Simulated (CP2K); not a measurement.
The system is NbC (Niobocarbide).

```
CELL_PARAMETERS angstrom
3.16013 0.00000 0.00000
1.58007 2.73675 0.00000
1.58007 0.91225 2.58024
ATOMIC_POSITIONS crystal
Nb 0.00000 0.00000 0.00000
C 0.50000 0.50000 0.50000
```

Base run:

```yaml
Program: CP2K 2026.2
Functional: revPBE
Potentials_or_basis: POTENTIAL_UZH Nb GTH-PBE-q13, C GTH-PBE-q4; TZVP-MOLOPT-PBE-GTH basis
Density_cutoff: 9184 eV
k_mesh: 10 × 10 × 10
Occupations: fermi-dirac, width 0.05 eV
Spin: no spin polarisation
```

Its results: band gap on the k mesh none (metal or under the smearing width); pressure 7.7 GPa.

**Question.** After a change of settings the same cell gave: band gap on the k mesh none (metal or under the smearing width); pressure -3.0 GPa. Which change was it?
A. functional from revPBE to r2SCAN
B. functional from revPBE to PBEsol
C. functional from revPBE to LDA
D. functional from revPBE to PW91

**Answer.** C.

LDA binds more tightly than revPBE, so the same cell stands under less pressure.

Caveats: the potentials were made for another functional, which shifts forces and pressure; the basis of atomic orbitals isn't converged, which shifts pressures, moduli and gaps.

Runs at the PBE level aren't shown here.

Run times: 6 timed runs behind this (inputs of 2 atoms) took 71 s to 2.7 min of wall time each (median 76 s), on one thread of Intel Xeon 6975P-C (Granite Rapids). For example: LDA single point, 71 s; revPBE single point, 73 s; PW91 single point, 78 s; r2SCAN single point, 2.7 min. The times give a sense of scale, and aren't a controlled comparison. The hosts were shared, so the times are rough.
